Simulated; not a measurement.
**IrPt under changes of volume**

One of the cells (15.111 Å³/atom); the others are scaled copies at fixed shape and fractional positions:

```
Pt Ir
1.0
     1.39242    0.80392    4.49970
    -1.39242    0.80392    4.49970
     0.00000   -1.60783    4.49970
Pt Ir
1 1
Direct
  0.50000 0.50000 0.50000
  0.00000 0.00000 0.00000
```

The cell comes from a database or a generator and needn't be the stable form of this composition.

| Property | Result |
| --- | --- |
| Program | unnamed code |
| Functional | PBEsol |
| Potentials or basis | JTH PAW |
| Cutoff | 750 eV (not typed: the program's choice for these potentials) |
| k mesh | 11 × 11 × 11 |
| Occupations | fermi-dirac, width 0.05 eV |
| Spin | no spin polarisation |

```csv
volume (Å³/atom),energy over the lowest point (meV/atom),pressure (GPa)
14.204,?,?
14.506,0.00,2.0
14.809,2.97,-4.8
15.111,17.97,-10.8
15.413,43.53,-16.0
15.715,78.35,-20.6
16.017,121.26,-24.6
```

Problem. What does the run at 14.204 Å³/atom give?

Solution. Energy over the lowest point 10.74 meV/atom; pressure 9.7 GPa.

Worked out: A Birch-Murnaghan fit of order 3 (a polynomial in V^(-2/3)) to the other rows has its minimum at 14.59 Å³/atom with B0 = V·E''(V) = 339 GPa and B' = 5.3 at fixed shape and positions, which overstates the stiffness. It gives 10.78 meV/atom at 14.204 Å³/atom, against the run's 10.74, and -dE/dV = 9.7 GPa, against 9.7.

Energies are extrapolated to zero smearing.

Run times: 7 timed runs behind this (PBEsol single point; inputs of 2 atoms) needed 9.1 to 11 s of wall time each (median 10 s), on 2 threads of Intel Xeon at 2.5 GHz (Skylake/Cascade Lake). Launch command: `dft run input.yaml --threads 2 --pin off --max-ram 5632MiB --backend cpu --events-out ev --progress --plain --runs-dir out`. The hosts were shared, so the times are rough. The program was a development build.
